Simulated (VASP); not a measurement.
TiH: single point with PBE

The system is TiH.

```
Ti H
1.0
    -0.01347    2.09237    2.12140
     2.07482   -0.08956    2.19748
     1.94691    2.04054    0.03836
Ti H
1 1
Direct
  0.99533 0.00136 0.00378
  0.50467 0.49864 0.49622
```

The cell comes from a database or a generator and needn't be the stable form of this composition.

The cell isn't the ideal one: cell sheared at random, sigma 0.03, atoms nudged by 0.01 Å.

* Program: VASP 6.6.1
* Task: single point
* Functional: PBE
* Potentials or basis: VASP PAW PBE potentials, release 64 (Ti_sv, H)
* Cutoff: 520 eV
* k mesh: 11 × 10 × 11
* Occupations: fermi-dirac, width 0.05 eV
* Spin: no spin polarisation
* Further INCAR settings: ALGO = Normal; EDIFF = 1e-07; NBANDS = 14

```json
{"Pressure": "1.6 GPa", "Largest force": "0.108 eV/Å", "Band gap on the k mesh": "none (metal or under the smearing width)"}
```

Forces in eV/Å, atoms in the order of the input:
```
Ti  -0.105  0.010  0.022
H    0.105 -0.010 -0.022
```

Stress tensor (GPa, compression positive):
```
 0.86  5.70 -4.18
 5.70  2.24  0.07
-4.18  0.07  1.71
```

Levels at points of the mesh, in eV from the Fermi level:
| k point | band 3 | band 4 | band 5 | band 6 | band 7 | band 8 | band 9 | band 10 | band 11 | band 12 |
| --- | --- | --- | --- | --- | --- | --- | --- | --- | --- | --- |
| (0.00, 0.00, 0.00) | -32.59 | -32.53 | -9.51 | 0.21 | 0.57 | 1.28 | 2.07 | 2.43 | 10.65 | 13.98 |
| (0.00, 0.50, 0.00) | -32.65 | -32.58 | -5.50 | -3.18 | 0.11 | 0.97 | 3.22 | 3.26 | 6.58 | 9.72 |

Wall time 88 s on 1 thread of AMD EPYC 9R45 96-Core Processor (Zen 5), with other jobs on the host, peak memory 0.24 GiB.
